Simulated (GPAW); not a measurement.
Write an ASE script for GPAW 26.7.0 that does the following.

```yaml
Task: relaxation of cell and atoms
Functional: PBEsol
Potentials_or_basis: PAW data sets generated in the run's folder for this functional
Cutoff: 800 eV
Basis: pw
k_mesh: 10 × 10 × 10
Occupations: fermi-dirac, width 0.05 eV
Spin: no spin polarisation
Target_pressure: 30 GPa
Maxiter: 150
Optimizer: BFGS
Fmax: 0.02 eV/Å
Max_steps: 60
Target_pressure: 30 GPa
Convergence: density=1e-05 forces=0.0001
```

The system is BP.

```
P B
1.0
     0.00000    2.26900    2.26900
     2.26900    0.00000    2.26900
     2.26900    2.26900    0.00000
P B
1 1
Direct
  0.75000 0.75000 0.75000
  0.00000 0.00000 0.00000
```

The input as run:

run.py

```python
from ase import Atoms
from ase.filters import FrechetCellFilter
from ase.io import write
from ase.optimize import BFGS
from ase.units import GPa
from gpaw import GPAW, PW, setup_paths

setup_paths.insert(0, '.')

atoms = Atoms(['P', 'B'],
              cell=[[0.0, 2.269, 2.269],
                    [2.269, 0.0, 2.269],
                    [2.269, 2.269, 0.0]],
              scaled_positions=[[0.75, 0.75, 0.75],
                                [0.0, 0.0, 0.0]],
              pbc=True)

calc = GPAW(mode=PW(800),
            xc='PBEsol',
            kpts={'size': (10, 10, 10), 'gamma': True},
            occupations={'name': 'fermi-dirac', 'width': 0.05},
            nbands=11,
            convergence={'density': 1e-05, 'forces': 0.0001},
            maxiter=150,
            txt='gpaw.txt')
atoms.calc = calc
opt = BFGS(FrechetCellFilter(atoms, scalar_pressure=30 * GPa), trajectory='relax.traj', logfile='-')
done = opt.run(fmax=0.02, steps=60)
calc.write('gs.gpw')
write('result.traj', atoms)
print('Converged:', done)
print('Cell:', atoms.cell.cellpar().round(4))
print('Volume:', round(atoms.get_volume(), 4))
print(atoms.get_scaled_positions().round(5))
```

Potentials or basis: PAW data sets generated in the run's folder for this functional, pw.

Command:

```sh
$ gpaw-setup -f PBEsol B P
$ OMP_NUM_THREADS=1 python run.py
```

Results of the run:

The relaxed volume is 10.09 Å³/atom and the relaxed cell is a = 3.056 Å, b = 3.056 Å, c = 3.056 Å, α = 60.00°, β = 60.00°, γ = 60.00°. The space group after relaxing (to 0.05 Å) is F-43m (No. 216). The energy change on relaxing (the enthalpy is what falls) is +123.7 meV/atom, the ionic steps are 4 and the pressure after relaxing is 29.8 GPa. The band gap on the k mesh is 0.93 eV, indirect (least direct gap 3.64 eV).

Caveat: the real-space grid changes only in steps as the cell moves.

Wall time 36 s on 1 thread of Arm Neoverse V2 (shared host), peak memory 0.19 GiB.
